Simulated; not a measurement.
**MgO: checking an input**

MgO is taken as an experimental structure (space group Fm-3m), 2 atoms in the cell. The computed pressure is over 10 GPa in size, so the cell is far from the computed equilibrium volume. Source: COD entry 9006473, which need not be the ambient phase.

Level of theory: DFT, PBEsol, PAW, plane waves, scalar-relativistic.

```yaml
crystal:
  lattice:
    - [0.0, 2.1777, 2.1777]
    - [2.1777, 0.0, 2.1777]
    - [2.1777, 2.1777, 0.0]
  atoms:
    - { symbol: Mg, position: [0.0, 0.0, 0.0] }
    - { symbol: O, position: [0.5, 0.5, 0.5] }
hamiltonian:
  xc: pbesol
  pseudopotentials: { kind: paw }
basis:
  ecutwfc: 420
kpoints:
  mp_grid: { grid: [9, 9, 9] }
scf:
  occupations: { method: fermi_dirac, width: 0.1 }
  lower_state_search: "off"
  n_extra_bands: 0
  max_iter: 70
output:
  forces: true
  stress: true
```

Gaps of semilocal functionals run low against measured ones.

The run was started with:
```sh
dft run input.yaml --threads 2 --pin off --max-ram 5120MiB --backend cpu --events-out ev --progress --plain --runs-dir out
```

Machine: 2 threads of Intel(R) Xeon(R) 6975P-C (Granite Rapids), on a shared host.

**Question.** Does the program run this input?

**Answer.** No, it refuses it: inconsistent input (scf.n_extra_bands, scf.occupations.method): n_bands = 8 leaves no empty band above the 8 bands per channel that the deck's 16 electrons occupy, and the occupations search for the Fermi level (a smearing at a finite width, or tetrahedra): a level found among occupied bands alone can fill a metal as an insulator [...]

**Question.** What has to change?

**Answer.** The setting at fault is “0 bands beyond the filled ones”: with Fermi–Dirac smearing of 0.1 eV and the automatic number of bands the same cell converges in 6 iterations, with a gap of 3.73 eV on the k-mesh. Changes that cure it: 12 bands beyond the filled ones (6 iterations).
